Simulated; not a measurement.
# LaSb (P1): convergence with k mesh

Aim: find how far k mesh must go before the results for LaSb settle, at PBE. This setting moves, with any that are tied to it; all else stays.

Everything below comes from runs of the program. Logs are shortened: lines on timing, memory, paths and dates and some standing lists are left out, and cuts for length are marked.

## (1) The cell of the first run

The typed cell holds 2 atoms: a = 4.589 Å, b = 4.589 Å, c = 4.589 Å, α = 60.00°, β = 60.00°, γ = 60.00°.

The cell isn't the ideal one: atoms moved at random, drawn with an rms of 0.05 Å.

## (2) With k mesh 2 × 2 × 2

input.yaml reads:

```yaml
crystal:
  lattice:
    - [0.0, 3.245, 3.245]
    - [3.245, 0.0, 3.245]
    - [3.245, 3.245, 0.0]
  atoms:
    - { symbol: La, position: [-0.006536, -0.008152, 0.016288] }
    - { symbol: Sb, position: [0.493963, 0.498067, 0.502208] }
hamiltonian:
  xc: pbe
  pseudopotentials: { kind: paw }
kpoints:
  mp_grid: { grid: [2, 2, 2] }
scf:
  occupations: { method: fermi_dirac, width: 0.05 }
output:
  forces: true
  stress: true
  eigenvalues: true
```

Potentials or basis: built-in PAW.

Launch:

```bash
$ dft run input.yaml --threads 2 --pin off --max-ram 5632MiB --backend cpu --events-out ev --progress --plain --runs-dir out
```

Wall time 0.57 s (2 threads of Arm Neoverse V2, shared host); peak memory 0.31 GiB.

Results:

```yaml
Free_energy: -12736.3123 eV
Pressure: 1.7 GPa
Largest_force: 0.361 eV/Å
Band_gap_on_the_k_mesh: none (metal or under the smearing width)
```

## (3) With k mesh 3 × 3 × 3

Changes to input.yaml since step 2:

```diff
@@ -12,3 +12,3 @@
 kpoints:
-  mp_grid: { grid: [2, 2, 2] }
+  mp_grid: { grid: [3, 3, 3] }
 scf:
```

Potentials or basis: built-in PAW.

Launch:

```bash
$ dft run input.yaml --threads 2 --pin off --max-ram 5632MiB --backend cpu --events-out ev --progress --plain --runs-dir out
```

Run time: 1 s. Hardware: 2 threads of Arm Neoverse V2, shared host; peak memory 0.33 GiB.

What came out:

```yaml
Free_energy: -12736.9542 eV
Pressure: 1.7 GPa
Largest_force: 0.108 eV/Å
Band_gap_on_the_k_mesh: none (metal or under the smearing width)
```

## (4) With k mesh 4 × 4 × 4

Changes to input.yaml since step 3:

```diff
@@ -12,3 +12,3 @@
 kpoints:
-  mp_grid: { grid: [3, 3, 3] }
+  mp_grid: { grid: [4, 4, 4] }
 scf:
```

Launch:

```bash
$ dft run input.yaml --threads 2 --pin off --max-ram 5632MiB --backend cpu --events-out ev --progress --plain --runs-dir out
```

Wall time 2.1 s (2 threads of Arm Neoverse V2, shared host); peak memory 0.37 GiB.

Results:

```yaml
Free_energy: -12737.0852 eV
Pressure: 1.7 GPa
Largest_force: 0.206 eV/Å
Band_gap_on_the_k_mesh: none (metal or under the smearing width)
```

## (5) With k mesh 5 × 5 × 5

Changes to input.yaml since step 4:

```diff
@@ -12,3 +12,3 @@
 kpoints:
-  mp_grid: { grid: [4, 4, 4] }
+  mp_grid: { grid: [5, 5, 5] }
 scf:
```

Launch:

```bash
$ dft run input.yaml --threads 2 --pin off --max-ram 5632MiB --backend cpu --events-out ev --progress --plain --runs-dir out
```

Wall time 3.5 s (2 threads of Arm Neoverse V2, shared host); peak memory 0.4 GiB.

What came out:

- Free energy: -12737.1084 eV
- Pressure: 1.6 GPa
- Largest force: 0.173 eV/Å
- Band gap on the k mesh: none (metal or under the smearing width)

## (6) With k mesh 6 × 6 × 6

Changes to input.yaml since step 5:

```diff
@@ -12,3 +12,3 @@
 kpoints:
-  mp_grid: { grid: [5, 5, 5] }
+  mp_grid: { grid: [6, 6, 6] }
 scf:
```

Potentials or basis: built-in PAW.

Launch:

```bash
$ dft run input.yaml --threads 2 --pin off --max-ram 5632MiB --backend cpu --events-out ev --progress --plain --runs-dir out
```

Wall time 6.5 s (2 threads of Arm Neoverse V2, shared host); peak memory 0.45 GiB.

Results (log left out):

```yaml
Free_energy: -12737.1174 eV
Pressure: 1.6 GPa
Largest_force: 0.191 eV/Å
Band_gap_on_the_k_mesh: none (metal or under the smearing width)
```

## (7) With k mesh 8 × 8 × 8

Changes to input.yaml since step 6:

```diff
@@ -12,3 +12,3 @@
 kpoints:
-  mp_grid: { grid: [6, 6, 6] }
+  mp_grid: { grid: [8, 8, 8] }
 scf:
```

Launch:

```bash
$ dft run input.yaml --threads 2 --pin off --max-ram 5632MiB --backend cpu --events-out ev --progress --plain --runs-dir out
```

Wall time 14 s (2 threads of Arm Neoverse V2, shared host); peak memory 0.59 GiB.

Results (log left out):

| Property | Result |
| --- | --- |
| Free energy | -12737.1224 eV |
| Pressure | 1.5 GPa |
| Largest force | 0.205 eV/Å |
| Band gap on the k mesh | none (metal or under the smearing width) |

## (8) With k mesh 10 × 10 × 10

Changes to input.yaml since step 7:

```diff
@@ -12,3 +12,3 @@
 kpoints:
-  mp_grid: { grid: [8, 8, 8] }
+  mp_grid: { grid: [10, 10, 10] }
 scf:
```

Launch:

```bash
$ dft run input.yaml --threads 2 --pin off --max-ram 5632MiB --backend cpu --events-out ev --progress --plain --runs-dir out
```

It took 27 s on 2 threads of Arm Neoverse V2, shared host; peak memory 0.85 GiB.

Results (log left out):

- Free energy: -12737.1233 eV
- Pressure: 1.5 GPa
- Largest force: 0.207 eV/Å
- Band gap on the k mesh: none (metal or under the smearing width)

## (9) With k mesh 12 × 12 × 12

Changes to input.yaml since step 8:

```diff
@@ -12,3 +12,3 @@
 kpoints:
-  mp_grid: { grid: [10, 10, 10] }
+  mp_grid: { grid: [12, 12, 12] }
 scf:
```

Potentials or basis: built-in PAW.

Launch:

```bash
$ dft run input.yaml --threads 2 --pin off --max-ram 5632MiB --backend cpu --events-out ev --progress --plain --runs-dir out
```

Output:

```text
Warning: RAYON_NUM_THREADS=2 ignored (pool sized by the plan → 2); use --threads N
Engine: dft, aarch64-unknown-linux-gnu
Pseudopotentials: kind: paw
Pseudopotential: La, paw, valence charge 11, recommended cutoff 420 eV (normal), La.paw
Pseudopotential: Sb, paw, valence charge 15, recommended cutoff 420 eV (normal), Sb.paw
Functional definition: PBE
  parameter kappa = 0.804
  parameter beta = 0.06672455060314922
  exchange = pbe_x(kappa = kappa, mu = beta*pi^2/3)
  correlation = pbe_c(beta = beta)
Crystal: 2 atoms, lattice volume = 68.340 Å³
Basis set: ecut = 420 eV, 1363 PW (Γ), exchange–correlation on 64×64×64 points (8 copies of the dense FFT grid, shifted against one another)
Bands: 17, of which v1, the nominal top of the filled ones, is band 13 counted from 1 (12 counted from 0)
Symmetry: 1 space group operations
Space group: P1 (ITA 1), of the structure as read, at distance tolerance 4.1e-5 Å
k-points: 868 of 1728 (time reversal used)
Non-local potential: La, projectors of the file, l = 0: 3, l = 1: 2, l = 2: 2, l = 3: 3
Non-local potential: Sb, projectors of the file, l = 0: 2, l = 1: 2, l = 2: 2, l = 3: 2
PAW form: soft (Blöchl's): semilocal exchange-correlation on the pseudo side does not see the compensation charge
PAW one-centre angular grid: La, 590 points (default); XC on 64 Gauss nodes
PAW one-centre angular grid: Sb, 590 points (default); XC on 64 Gauss nodes
Initial density: superposition of atomic densities (neutral atoms: chi_scale 0, normalization atom), corrected by the library's trained network
Initial wavefunctions: pseudopotential atomic-orbital guess
Functional: x = pbe(κ = 0.804, μ = 0.2195149727645171), c = pbe(β = 0.06672455060314922)
SCF iter   1: F=—  HF=-12737.124721 eV  |F-HF|=—  |Δ(HF+E_count)|=         —  Δρ=1.41e-3  dr2=2.76e-3  ethr=1.77e-3  ⟨swp⟩=5.3  Hψ=66580  notcnv=0
preconditioner: auto → Kerker (q_TF=auto, 2.322 Å⁻¹)  [metal: Δε(μ)=0.001 eV  Ē_g=10.641 eV  σ=0.050 eV  W_gap=0.01  n_scr=14 (ndim 8)  ℏωp=16.8 eV  f_vac=0.000  D(μ)=0.22/eV (n_scr^D=0)]
SCF iter   2: F=—  HF=-12737.123303 eV  |F-HF|=—  |Δ(HF+E_count)|=   1.42e-3  Δρ=6.29e-4  dr2=2.97e-4  ethr=1.06e-5  ⟨swp⟩=2.6  Hψ=37763  notcnv=0
SCF iter   3: F=—  HF=-12737.123312 eV  |F-HF|=—  |Δ(HF+E_count)|=   8.36e-6  Δρ=2.89e-4  dr2=6.88e-5  ethr=1.14e-6  ⟨swp⟩=2.0  Hψ=25145  notcnv=0
SCF iter   4: F=—  HF=-12737.123333 eV  |F-HF|=—  |Δ(HF+E_count)|=   2.16e-5  Δρ=1.09e-4  dr2=1.06e-5  ethr=2.65e-7  ⟨swp⟩=2.0  Hψ=20840  notcnv=0
SCF iter   5: F=—  HF=-12737.123334 eV  |F-HF|=—  |Δ(HF+E_count)|=   1.32e-6  Δρ=2.64e-5  dr2=9.09e-7  ethr=4.09e-8  ⟨swp⟩=2.1  Hψ=24845  notcnv=0
SCF iter   6: F=-12737.123335 eV  HF=-12737.123335 eV  |F-HF|=2.69e-9  |Δ(HF+E_count)|=   4.88e-8  Δρ=8.41e-6  dr2=5.33e-8  ethr=3.85e-10  ⟨swp⟩=5.0  Hψ=79034  notcnv=0
SCF 1 converged in 6 iterations: F = -12737.123335 eV  dr2 = 5.33e-8
SCF converged after 6 iterations
Free energy (F): -12737.123335 eV
Harris-Foulkes:  -12737.123335 eV  (|F-HF|=2.69e-9)
Internal energy: -12737.121458 eV  (E = F + TS)
E sigma→0 (E₀):  -12737.122396 eV
Entropy (-TS):   -0.001876 eV (-0.938 meV/atom)
Fermi energy:    9.679903 eV
--- Per-component energies (eV) ---
  E_band       = -213.078445
  E_kinetic    = 399.494693
  E_local      = -2064.779658  (includes V_loc(G=0)·N_el)
  E_nonlocal   = 459.015655
  E_hartree    = 899.318847
  E_xc         = -278.014150
  E_vxc        = -244.189415  (∫ρ·V_xc dr)
  E_paw        = -9993.571432  (= ΣΔE_a)
  E_vpaw       = -561.267284  (= ΣTr[D̂ρ^β])
  E_aug_tail   = -0.000002  (compensation charges beyond the density's cutoff)
  E_ewald      = -2158.585412
  E_smearing   = -0.001876  (= −TS)
  E_closure    = 0.000000  (closes the sum)
  Σ components = -12737.123335   (vs F -12737.123335, Δ=0.00e0)
--- Forces (eV/Å), atoms counted from 1 ---
  atom   1  La    -0.09394063    -0.16326492     0.08021613
  atom   2  Sb     0.09393574     0.16325627    -0.08021207
  max |Σ_I F_I| component: 8.64e-6 eV/Å
--- Stress (GPa, compression-positive) ---
        1.519618      -0.027395       0.013515
       -0.027395       1.601356       0.023405
        0.013515       0.023405       1.508551
  P = ⅓ Tr σ = 1.5432 GPa (15.432 kbar)
--- Band table (eV; the first three rows and the last of 868) ---
  k-point 0: bands = ["-22.8645", "-18.0019", "-18.0018", "-17.9740", "-17.9737", "-17.9736", "-6.4841", "-6.4835", "-6.4834", "0.7080", "9.8336", "9.8375", "9.8392", "10.9380", "10.9438", "10.9516", "11.5748"]
  k-point 1: bands = ["-22.8633", "-18.0020", "-18.0019", "-17.9740", "-17.9736", "-17.9735", "-6.5082", "-6.4842", "-6.4838", "0.7833", "9.4393", "9.5937", "9.5971", "10.9773", "11.0230", "11.0262", "11.6507"]
  k-point 2: bands = ["-22.8599", "-18.0023", "-18.0023", "-17.9739", "-17.9733", "-17.9732", "-6.5739", "-6.4852", "-6.4847", "0.9948", "8.6497", "9.1197", "9.1213", "11.0025", "11.2141", "11.2158", "11.7723"]
  k-point 867: bands = ["-22.8462", "-18.0038", "-18.0037", "-17.9732", "-17.9723", "-17.9719", "-6.8244", "-6.4889", "-6.4885", "2.0228", "6.4284", "8.0115", "8.0137", "11.4572", "11.6787", "11.6791", "11.8618"]
```

Run time: 44 s. Hardware: 2 threads of Arm Neoverse V2, shared host; peak memory 1.2 GiB.

What came out:

| Property | Result |
| --- | --- |
| Free energy | -12737.1233 eV |
| Pressure | 1.5 GPa |
| Largest force | 0.205 eV/Å |
| Band gap on the k mesh | none (metal or under the smearing width) |

## (10) Summary

| k mesh | energy less the tightest run, at zero smearing (meV/atom) | pressure (GPa) | largest force (eV/Å) | SCF cycles | CPU time (s) | peak memory (GiB) |
| --- | --- | --- | --- | --- | --- | --- |
| 2 × 2 × 2 | 409.01 | 1.66 | 0.361 | 7 | 1 | 0.31 |
| 3 × 3 × 3 | 88.61 | 1.74 | 0.108 | 6 | 1.9 | 0.33 |
| 4 × 4 × 4 | 19.03 | 1.66 | 0.206 | 7 | 4 | 0.37 |
| 5 × 5 × 5 | 8.17 | 1.59 | 0.173 | 6 | 6.9 | 0.4 |
| 6 × 6 × 6 | 3.20 | 1.59 | 0.191 | 8 | 13 | 0.45 |
| 8 × 8 × 8 | 0.64 | 1.54 | 0.205 | 6 | 27 | 0.59 |
| 10 × 10 × 10 | 0.00 | 1.54 | 0.207 | 7 | 54 | 0.85 |
| 12 × 12 × 12 | 0.00 | 1.54 | 0.205 | 6 | 88 | 1.2 |

Against the tightest run, the energy stays within 1 meV/atom from 8 × 8 × 8 on; the pressure stays within 0.1 GPa from 5 × 5 × 5 on; the largest force stays within 0.005 eV/Å from 8 × 8 × 8 on. Meshes of other sizes hit other points, so gaps and Fermi surfaces needn't settle smoothly. The tightest run that finished is the yardstick and may itself not be fully converged.
